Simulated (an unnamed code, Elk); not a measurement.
# Spin–orbit splittings in ZrS2

```
Zr S
1.0
     3.63000    0.00000    0.00000
    -1.81500    3.14367    0.00000
     0.00000    0.00000    5.85000
Zr S
1 2
Direct
  0.00000 0.00000 0.00000
  0.33333 0.66667 0.24920
  0.66667 0.33333 0.75080
```

Atoms are numbered in the order listed.

The cell is COD entry 5910006, as deposited and not checked against the literature; nothing was relaxed.

Levels of theory: DFT, PBE, all-electron APW+lo, Dirac cores, scalar-relativistic bands (Elk 11.2.3 with local patches); DFT, PBE, all-electron APW+lo, Dirac cores, scalar-relativistic bands with second-variational spin-orbit coupling (Elk 11.2.3 with local patches).

Sampling and basis: a Γ-centred 9×9×5 k mesh, Fermi–Dirac smearing of 0.0136 eV, R·Kmax = 8 on the mean sphere radius, lmax = 10, no spin polarisation; local orbitals for empty d or f shells were added to the species files; the unnamed code's LAPW agrees with Elk's plain run of this crystal within 0.15 eV in the gap (where the two part, Elk's levels and gaps are left out).

Levels between -4 and 3 eV, each run counted from its own valence-band top. Scalar levels are listed once for both spins; with the coupling every spinor state is counted. Levels near the edges of the range can cross them.

**Question.** At Γ (0.000, 0.000, 0.000) the scalar-relativistic levels are -2.84 (×2), -0.11 (×2), -0.01, 1.54 (×2), 2.25. What are they with spin–orbit coupling?

**Answer.** -2.85 (×2), -2.84 (×2), -0.18 (×2), -0.08 (×2), 0.00 (×2), 1.53 (×2), 1.54 (×2), 2.25 (×2).

**Question.** At H (0.333, 0.333, 0.500) the scalar-relativistic levels are -3.63 (×2), -3.14, -2.12, -1.90 (×2), 2.36, 2.83 (×2). What are they with spin–orbit coupling?

**Answer.** -3.65 (×2), -3.62 (×2), -3.15 (×2), -2.13 (×2), -1.91 (×2), -1.90 (×2), 2.35 (×2), 2.79 (×2), 2.86 (×2).

**Question.** At K (0.333, 0.333, 0.000) the scalar-relativistic levels are -3.55, -3.49 (×2), -2.17 (×2), -1.50, 2.25. What are they with spin–orbit coupling?

**Answer.** -3.56 (×2), -3.50 (×2), -3.49 (×2), -2.19 (×2), -2.17 (×2), -1.51 (×2), 2.24 (×2).

**Question.** Without the coupling the gap is 0.80 eV, indirect from the line Γ–M (0.5, 0, 0) to L (0.5, 0, 0.5). And with it?

**Answer.** 0.79 eV, indirect from Γ to L (0.5, 0, 0.5).

Wall time with 3 atoms in the input: unnamed code, 60 s, on one thread of Intel Xeon Platinum 8259CL (Skylake/Cascade Lake). Time covers all that its run computed. The hosts were shared, and the unnamed code was a development build.
